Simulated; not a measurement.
# Relaxing Cr3Ga

Theory: DFT PBE, scalar-relativistic, plane waves, PAW. Cutoff 420 eV, Γ-centred k mesh, Gaussian smearing, no spin polarisation in the final step.

The start is a database structure of Cr3Ga, space group Pm-3n (No. 223).

```
CELL_PARAMETERS angstrom
4.65200 0.00000 0.00000
0.00000 4.65200 0.00000
0.00000 0.00000 4.65200
ATOMIC_POSITIONS crystal
Cr 0.25000 0.00000 0.50000
Cr 0.50000 0.75000 0.00000
Cr 0.75000 0.00000 0.50000
Cr 0.50000 0.25000 0.00000
Cr 0.00000 0.50000 0.75000
Cr 0.00000 0.50000 0.25000
Ga 0.00000 0.00000 0.00000
Ga 0.50000 0.50000 0.50000
```

Steps on the 4×4×4 mesh (8 atoms). 3 of 4 steps are shown, and the free energy counts from the last. Trial steps that were taken back and renewals of the plane-wave basis can be among the rows.

```
step  ΔF (meV/atom) V (Å³/atom) P (GPa)
   1           11.5        12.58    -7.60
   2           -0.1        12.15    -0.66
   4            0.0        12.11     0.05
```

A final relaxation ran on a 8×8×8 mesh. The relaxed crystal, Pm-3n (No. 223):

```cif
data_structure
_symmetry_space_group_name_H-M 'Pm-3n'
_symmetry_Int_Tables_number 223
_cell_length_a 4.5924
_cell_length_b 4.5924
_cell_length_c 4.5924
_cell_angle_alpha 90.000
_cell_angle_beta 90.000
_cell_angle_gamma 90.000
_cell_volume 96.85
loop_
_atom_site_label
_atom_site_type_symbol
_atom_site_symmetry_multiplicity
_atom_site_Wyckoff_symbol
_atom_site_fract_x
_atom_site_fract_y
_atom_site_fract_z
_atom_site_occupancy
Cr1 Cr 6 c 0.25000 0.00000 0.50000 1
Ga1 Ga 2 a 0.00000 0.00000 0.00000 1
```

- Volume per atom: 12.11 Å³
- Density: 7.74 g/cm³
- Energy over the elements: -0.04 eV/atom
- Gap on the 8×8×8 mesh: 0 eV (a metal)

Energies over the elements count from the elements' standard structures at the same level, with no empirical corrections.

The final run used a 8×8×8 mesh on its 8-atom cell and 0.10 eV smearing. The k mesh leaves about 4 meV/atom of noise in metals.

Symmetry constrained the relaxation, so the result can be a saddle point.

Cost: 3 runs of about 1.4 core-minutes in all, on Arm Neoverse V1 (shared hosts).